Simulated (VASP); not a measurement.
# PREC: 17 tests in VASP, core levels, initial state

In 17 series on 16 materials only this choice changed; each option is compared with the first row's run of the same material. Wanted: core level below the reference within 0.02 eV.

| PREC | Runs | Within half of the tolerance | Further off | No result | Median time against the first row |
|---|---|---|---|---|---|
| Accurate | 17 | 17 | 0 | 0 | 1 |
| Normal | 17 | 17 | 0 | 0 | 0.60 |

Times are compared on one kind of processor with the same number of cores, for runs of at least five seconds.

«Normal» saves the most among those that agree in at least nine runs of ten: its median run takes 0.60 of the first row's time. All of them give the same answer within the tolerance, so only the time decides.

Materials: C, CdSe, CdTe, HgSe, InP, MgO, Nb, RbCl, Sb, Si, Sn, Ta, TiAl, ZnO, ZnS, Zr.

Timing: 17 timed runs behind this (inputs of 2 to 6 atoms) took 51 s to 1.7 h of wall time each (median 4.9 min), on 2 to 4 MPI ranks of various AMD EPYC and Intel Xeon processors. The hosts were shared with other jobs, which can slow a run.
